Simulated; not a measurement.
**InAs under changes of volume**

One of the cells (28.529 Å³/atom); the others are scaled copies at fixed shape and fractional positions:

```
CELL_PARAMETERS angstrom
4.31140 0.00000 0.00000
-2.15570 3.73378 0.00000
0.00000 0.00000 7.08879
ATOMIC_POSITIONS crystal
In 0.33333 0.66667 0.00059
In 0.66667 0.33333 0.50059
As 0.33333 0.66667 0.37491
As 0.66667 0.33333 0.87491
```

Measurements of this composition are mostly on another form, of space group No. 216.

```yaml
Program: an electronic-structure code
Functional: PBEsol
Potentials_or_basis: built-in PAW
Cutoff: "420 eV (not typed: the program's choice for these potentials)"
k_mesh: 7 × 7 × 4
Occupations: fermi-dirac, width 0.05 eV
Spin: no spin polarisation
```

```csv
volume (Å³/atom),energy over the lowest point (meV/atom),pressure (GPa),largest force (eV/Å)
26.817,12.47,3.1,0.019
27.387,3.88,1.7,0.013
27.958,0.00,0.5,0.008
28.529,0.33,-0.6,0.003
29.099,4.40,-1.6,0.002
29.670,11.80,-2.5,0.006
30.240,?,?,?
```

Task: What does the run at 30.240 Å³/atom give?

Result: Energy over the lowest point 22.16 meV/atom; pressure -3.3 GPa; largest force 0.010 eV/Å.

Worked out: A Birch-Murnaghan fit of order 3 (a polynomial in V^(-2/3)) to the other rows has its minimum at 28.19 Å³/atom with B0 = V·E''(V) = 56 GPa and B' = 4.8 at fixed shape and positions, which overstates the stiffness. It gives 22.15 meV/atom at 30.240 Å³/atom, against the run's 22.16, and -dE/dV = -3.3 GPa, against -3.3.

Energies are extrapolated to zero smearing.

Caveats: the PAW data sets come from PBE, with cores solved anew for the run's functional, which leaves a small shift of forces and pressure.

Time and hardware: 7 timed runs behind this (PBEsol single point; inputs of 4 atoms) took 6.2 to 11 s of wall time each (median 7.8 s), on one thread of Intel Xeon at 2.3 GHz. Launch command: `dft run input.yaml --threads 1 --pin off --max-ram 3584MiB --backend cpu --events-out ev --progress --plain --runs-dir out`. The hosts were shared, and the program was a development build.
